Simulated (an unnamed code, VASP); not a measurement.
BeTe in VASP and in the unnamed code

```
CELL_PARAMETERS angstrom
-0.04155 2.77000 2.77000
2.77000 -0.04155 2.77000
2.72845 2.72845 0.00000
ATOMIC_POSITIONS crystal
Be 0.00000 0.00000 0.00000
Te 0.75000 0.75000 0.75000
```

Change from the starting cell: xy shear strain of -3 %.

Alike in both runs: task single point; functional PBE; k mesh 11 × 11 × 11; occupations fermi-dirac, width 0.03 eV; no spin polarisation.

|  | VASP | unnamed code |
| --- | --- | --- |
| version | VASP 6.6.1 | unnamed code |
| potentials or method | VASP PAW PBE potentials, release 64 (Be, Te), cutoff 520 eV | all-electron LAPW, scalar-relativistic |

|  | VASP | unnamed code | unnamed code less VASP |
| --- | --- | --- | --- |
| gap on the k mesh at the Fermi level (eV) | 1.77 | 1.79 | +0.016 |
| pressure (GPa) | 4.5 | 4.4 | -0.18 |
| largest component of the traceless stress (GPa) | 2.21 | 2.19 | -0.021 |
| rms of the force components (eV/Å) | 0.107 | 0.104 | -0.0028 |

Atom by atom the forces differ by 0.003 eV/Å (rms over components). The unnamed code ran all-electron here, so the differences hold the error of VASP's frozen core and of both bases.

Caveats: spin-orbit coupling is left out, which moves the levels of the heavy elements; an odd mesh through Γ misses points on the zone boundary, where band edges often lie.
